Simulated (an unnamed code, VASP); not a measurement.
**MgSe: VASP beside the unnamed code**

Contents of INCAR:

```
  PREC = Accurate
  ENCUT = 520
  EDIFF = 1E-8
  ISMEAR = -1
  SIGMA = 0.02
  LREAL = False
  LASPH = True
  NELM = 100
  ALGO = Normal
  ISIF = 2
  LWAVE = False
  LCHARG = False
  GGA = PE
  LEFG = True
  NBANDS = 11
```

KPOINTS

```
Automatic mesh
0
Gamma
  8 8 8
```

POSCAR

```
MgSe
1.0
   -0.0408825000      2.7255000000      2.7255000000
    2.7255000000     -0.0408825000      2.7255000000
    2.6846175000      2.6846175000      0.0000000000
Mg Se
1 1
Direct
    0.0000000000      0.0000000000      0.0000000000
    0.5000000000      0.5000000000      0.5000000000
```

Input for the unnamed code:

```yaml
crystal:
  lattice:
    - [-0.0408825, 2.7255, 2.7255]
    - [2.7255, -0.0408825, 2.7255]
    - [2.6846175, 2.6846175, 0.0]
  atoms:
    - { symbol: Mg, position: [0.0, 0.0, 0.0] }
    - { symbol: Se, position: [0.5, 0.5, 0.5] }
kpoints:
  mp_grid: { grid: [8, 8, 8] }
scf:
  occupations: { method: fermi_dirac, width: 0.02 }
hamiltonian:
  xc: pbe
  pseudopotentials: { kind: paw }
output:
  forces: true
  stress: true
  eigenvalues: true
  efg: { contact_densities: true }
```

Change from the starting cell: xy shear strain of -3 %, PAW files.

Alike in both runs: task electric field gradients; functional PBE; k mesh 8 × 8 × 8; occupations fermi-dirac, width 0.02 eV; no spin polarisation.

|  | VASP | unnamed code |
| --- | --- | --- |
| version | VASP 6.6.1 | unnamed code |
| potentials or method | VASP PAW PBE potentials, release 64 (Mg, Se) | PAW with the unnamed code's default frozen-core files, scalar-relativistic |
| plane-wave cutoff (eV) | 520 | 420 |
| valence electrons in the cell | 8 | 26 |

The unnamed code gave:

| Property | Result |
| --- | --- |
| gap on the k mesh at the Fermi level (eV) | 1.65 |
| pressure (GPa) | 2.0 |
| largest component of the traceless stress (GPa) | 1.32 |
| Vzz of the field gradient on the site that differs most (V/Å²) | -0.7 |

Problem. What did VASP give for the same quantities?

Solution. gap on the k mesh at the Fermi level (eV): 1.63; pressure (GPa): 1.9; largest component of the traceless stress (GPa): 1.32; Vzz of the field gradient on the site that differs most (V/Å²): 0.5.

The two sets of potentials don't hold the same shells in valence.

A k mesh can miss the band edges.
